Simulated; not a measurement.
Input and command of a plane-wave DFT calculation:

```yaml
crystal:
  lattice:
    - [2.839427007, 0.0, 0.0]
    - [-1.4197135035, 2.4590159203, 0.0]
    - [0.0, 0.0, 26.835147329]
  atoms:
    - { symbol: Al, position: [0.6666666667, 0.3333333333, 0.3167487734] }
    - { symbol: Al, position: [0.3333333333, 0.6666666667, 0.4031422786] }
    - { symbol: Al, position: [0.0, 0.0, 0.4885056868] }
    - { symbol: Al, position: [0.6666666667, 0.3333333333, 0.5751838191] }
    - { symbol: O, position: [0.0, 0.0, 0.6087219245] }
    - { symbol: H, position: [-0.1368818855, -0.1445517373, 0.6415147387] }
basis:
  ecutwfc: 420
kpoints:
  mp_grid: { grid: [12, 12, 1] }
hamiltonian:
  xc: pbesol
scf:
  occupations: { method: gaussian, width: 0.1 }
output:
  forces: true
  eigenvalues: true
  write_density: true
  write_potential: true
  elf: true
  volumetric_format: npy
relax:
  adjacent_minimum: "off"
  f_tol: 0.03
  max_steps: 70
  constraints: [{ sites: [0, 1] }]
efield:
  axis: 3
  dipole_correction: true
  ramp_width: 0.04
```

```bash
dft run input.yaml --threads 1 --pin off --max-ram 2560MiB --backend cpu --events-out ev --progress --plain --runs-dir out
```

Processor: Arm Neoverse V1, 1 thread, on a host shared with other jobs.

Q: Estimate time, memory and problem size.

A: About 2.8 min on 1 thread of Arm Neoverse V1, with other jobs on the host, peak memory 0.51 GiB. It solves 16 bands at 74 k points (the mesh reduced by the symmetry that the task leaves, which can be less than the crystal's) with about 3701 plane waves, in 32 SCF iterations over 6 ionic steps.
